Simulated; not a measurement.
**TlF: tests of the settings**

One table from this session's results is given with a row withheld; the runs are named, their logs left out.

Method: DFT PBEsol, scalar-relativistic, plane waves, PAW.

## Starting point

Symmetry: Fmmm, No. 69, orthorhombic system. The conventional cell has a = 5.180 Å, b = 5.495 Å, c = 6.080 Å, α = 90.00°, β = 90.00°, γ = 90.00°. Around Tl (site symmetry mmm) lie 4 F at 2.59 to 2.75 Å. Around F (site symmetry mmm) lie 4 Tl at 2.59 to 2.75 Å.

Structure file:

```xyz
2
Lattice="0.0000 2.7475 3.0400 2.5900 0.0000 3.0400 2.5900 2.7475 0.0000" Properties=species:S:1:pos:R:3 pbc="T T T"
Tl    0.0000    0.0000    0.0000
F     2.5900    2.7475    3.0400
```

The structure comes from the Crystallography Open Database; it is used as listed.

The first run:

Contents of input.yaml:

```yaml
crystal:
  lattice:
    - [0.0, 2.7475, 3.04]
    - [2.59, 0.0, 3.04]
    - [2.59, 2.7475, 0.0]
  atoms:
    - { symbol: Tl, position: [0.0, 0.0, 0.0] }
    - { symbol: F, position: [0.5, 0.5, 0.5] }
basis:
  ecutwfc: 420
kpoints:
  mp_grid: { grid: [6, 6, 6] }
hamiltonian:
  xc: pbesol
scf:
  occupations: { method: gaussian, width: 0.1 }
output:
  forces: true
  stress: true
  eigenvalues: true
```

Among the steps run: Probe: one point at the start; Base run on a denser mesh; Plane-wave cutoff: 250 eV; Plane-wave cutoff: 300 eV; Plane-wave cutoff: 350 eV; Plane-wave cutoff set to 500 eV.

One table of the session follows, with a row left open; its other results are not shown here.

It belongs to the step «What the plane-wave cutoff changes». 

| cutoff (eV) | ΔE (meV/atom) | pressure (GPa) | gap on the mesh (eV) |
| --- | --- | --- | --- |
| 250 | 1780 | 1.29 | 1.883 |
| 300 | ? | ? | ? |
| 350 | 61.7 | 0.63 | 1.816 |
| 420 | 3.11 | 0.70 | 1.810 |
| 500 | 0.00 | 0.71 | 1.809 |

Q: Estimate the row for cutoff (eV) = 300 from the others.

Worked estimate for «ΔE (meV/atom)». A straight line through the neighbours (250, 1780) and (350, 61.7) gives 1780 + (61.7 − 1780) × (300 − 250) / (350 − 250) = 921; a parabola fitted to 3 rows on both sides gives 680.

**Answer.** ΔE (meV/atom): 354; pressure (GPa): 0.58; gap on the mesh (eV): 1.824. In «ΔE (meV/atom)» the line misses by +567 and the parabola by +326.

The last step in the plane-wave cutoff still changes the energy by 3.11 meV/atom: the series is not settled to 1 meV/atom. Much of this error cancels in differences between similar cells. The pressure is off by up to 0.6 GPa.

Limits of these values: The energy still moves by 3.45 meV/atom between the last two values of the plane-wave cutoff on the displaced cell, so 1 meV/atom is not shown to be reached. The settings are coarse, so take the values as rough. Warnings in the runs' records: cutoff below recommended.

Cost: 12 of the runs behind this (PBEsol single point; inputs of 2 atoms) took 0.5 to 4.8 s of wall time each (median 1.1 s), on 2 threads (processor not recorded). The program was a development build.
